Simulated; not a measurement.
# A point defect in GaP

Theory: DFT PBE, scalar-relativistic, plane waves, PAW. (420 eV cutoff, 2×2×2 k-mesh, Gaussian smearing of 0.01 eV, collinear spin)

Host crystal, relaxed:

```cif
data_structure
_symmetry_space_group_name_H-M 'P 1'
_symmetry_Int_Tables_number 1
_cell_length_a 3.8927
_cell_length_b 3.8927
_cell_length_c 3.8927
_cell_angle_alpha 60.000
_cell_angle_beta 60.000
_cell_angle_gamma 60.000
_cell_volume 41.71
loop_
_atom_site_label
_atom_site_type_symbol
_atom_site_fract_x
_atom_site_fract_y
_atom_site_fract_z
_atom_site_occupancy
Ga1 Ga 0.00000 0.00000 0.00000 1
P1 P 0.75000 0.75000 0.75000 1
```

Supercell of 54 atoms, rows in host cell vectors: 0 -3 3; 0 0 3; -3 0 3. Atoms relax at the host's cell from a start displaced at random by 0.06 Å near the defect, so other minima may exist. The cell is small, so energies carry finite-size errors of tenths of an eV. The host's Kohn–Sham gap is 1.58 eV. Atoms are taken from and returned to the elements' standard states. Charged cells are corrected for image charges with the computed static dielectric tensor (mean 12.9) and aligned with the host's potential at far atoms (alignment terms reach 0.04 eV; the program doubts the alignment in some charges, where it is up to 0.00 eV). No band-filling term is added, and the Fermi level counts from the host's valence band top.

Starting moments were lost in some runs.

The defect is a foreign atom on a Ga site at (0.000, 0.000, 0.000) of the host cell.

| charge | E_f at the valence band top (eV) | over the neutral state (eV) | moment (μB) | largest move (Å) | atoms near the site |
| --- | --- | --- | --- | --- | --- |
| +1 | -0.05 | -0.54 | 0.00 | 0.04 | 4 P at 2.40 Å |
| 0 | 0.50 | 0.00 | 1.00 | 0.03 | 4 P at 2.42 Å |
| -1 | 1.78 | 1.28 | 2.00 | 0.03 | 4 P at 2.42 Å |

Among the charges computed the stable one is +1 at the valence band top, changing to 0 at 0.54 eV, changing to -1 at 1.28 eV. In charge 0 the cell has partly filled bands: a level of the defect may be part filled, the carrier may sit in the host's bands, or levels may cross between the k points, so transitions that involve it are doubtful.

**Question.** Which element is it? Judge by the nearest distance in charge 0 and covalent radii.
A. F
B. Ba
C. Cs
D. K
E. Ti

**Answer.** E. The nearest neighbour is P at 2.42 Å, and the summed covalent radii with P are 3.22 Å for Ba, 3.51 Å for Cs, 1.64 Å for F, 3.10 Å for K, 2.67 Å for Ti, so Ti fits best. Bonds can miss such sums by a tenth of an ångström or more.

Cost: 4 runs of about 59 core-minutes in all, on AMD EPYC 9R45 (Zen 5) (shared hosts).